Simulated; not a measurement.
Crystal: TiPbO3.

```
CELL_PARAMETERS angstrom
3.96905 0.00000 0.00000
0.00000 3.96905 0.00000
0.00000 0.00000 3.96905
ATOMIC_POSITIONS crystal
Pb 0.99085 0.99984 0.00023
Ti 0.49739 0.51114 0.50144
O 0.99429 0.51233 0.50030
O 0.50550 0.49511 0.00196
O 0.50154 0.00148 0.50366
```

The cell comes from a database or a generator and needn't be the stable form of this composition.

The cell isn't the ideal one: atoms moved at random, drawn with an rms of 0.05 Å.

| Item | Value |
| --- | --- |
| Program | unnamed code |
| Task | relaxation of the atoms |
| Functional | PBE |
| Dispersion | D3(BJ)-ATM |
| Potentials or basis | built-in PAW |
| Cutoff | 420 eV (not typed: the program's choice for these potentials) |
| k mesh | 5 × 5 × 5 |
| Occupations | methfessel-paxton, width 0.15 eV |
| Spin | spin-orbit coupling, no magnetisation |

At the start: volume 12.51 Å³/atom.

Problem. Where does the relaxation end?

Solution. Over 12 steps the energy falls by 19.6 meV/atom; space group R3m (No. 160, to 0.05 Å).

The path:
```csv
step,energy change (eV),largest force (eV/Å)
1,0.0000,0.3270
2,-0.0073,0.1726
3,-0.0137,0.2275
4,-0.0239,0.3632
5,-0.0398,0.4276
6,-0.0592,0.5586
7,-0.0613,0.5468
8,-0.0972,0.0454
9,-0.0972,0.0454
10,-0.0982,0.0079
11,-0.0982,0.0055
12,-0.0982,0.0055
```

Final structure:
```
Pb Ti O
1.0
     3.96905    0.00000    0.00000
     0.00000    3.96905    0.00000
     0.00000    0.00000    3.96905
Pb Ti O
1 1 3
Direct
  0.96333 0.03871 0.96631
  0.47929 0.52261 0.48279
  0.01177 0.48430 0.52146
  0.51759 0.48429 0.01560
  0.51760 0.98999 0.52144
```

Caveat: the pressure holds a Pulay correction of +0.6 GPa for the finite cutoff; the thresholds are loose for stress.

Timing: the run behind this (5 atoms in its input) needed 7.5 min on 2 threads of Arm Neoverse V1, with a peak memory of 0.82 GiB. Command: `dft run input.yaml --threads 2 --pin off --max-ram 5120MiB --backend cpu --events-out ev --progress --plain --runs-dir out`. The host was shared, so the time is rough. The program was a development build.
